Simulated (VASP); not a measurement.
CSO:

```
C S O
1.0
     3.08107    1.77886    1.97470
    -3.08107    1.77886    1.97470
     0.00000   -3.55771    1.97470
C S O
1 1 1
Direct
  0.79866 0.79866 0.79866
  0.53046 0.53046 0.53046
  0.00107 0.00107 0.00107
```

The cell comes from a database or a generator and needn't be the stable form of this composition.

The cell isn't the ideal one: a relaxed cell with its volume scaled by 1.06.

```yaml
Program: VASP 6.6.1
Task: relaxation of shape and atoms at fixed volume
Functional: rev-vdW-DF2
Potentials_or_basis: VASP PAW PBE potentials, release 64 (C, S, O)
Cutoff: 600 eV
k_mesh: 9 × 9 × 7
Occupations: gaussian, width 0.03 eV
Spin: no spin polarisation
```

At the start: pressure -4.2 GPa; volume 21.65 Å³/atom.

Where does the relaxation end?

Over 10 steps the energy falls by 15.5 meV/atom; space group R3m (No. 160, to 0.05 Å).

The path:
```csv
step,energy change (eV),largest force (eV/Å),pressure (GPa)
1,0.0000,2.1295,-4.19
2,2.2517,29.8145,31.48
3,-0.0424,0.6541,-1.00
4,-0.0427,0.7457,-0.82
5,-0.0427,0.8083,-0.70
6,0.0404,4.1433,1.72
7,-0.0466,0.0269,-0.37
8,-0.0466,0.0331,-0.36
9,-0.0465,0.1493,-0.10
10,-0.0466,0.0016,-0.31
```

Final structure:
```
C S O
1.0
     3.09681    1.78794    1.95468
    -3.09681    1.78794    1.95468
     0.00000   -3.57589    1.95468
C S O
1 1 1
Cartesian
  0.0000 0.0000 4.6825
  0.0000 0.0000 3.1234
  0.0000 0.0000 5.8585
```

Caveat: the standard files for N, O and F lose accuracy on very short bonds; the PAW data sets were made with another functional, which shifts forces and pressure a little.

The rev-vdW-DF2 relaxation behind this (3 atoms in its input) took 8.8 min (wall time) on one MPI rank of AMD EPYC 9R45 (Zen 5). Launch command: `mpirun -np 1 vasp_std > vasp.out`. The host was shared with other jobs.
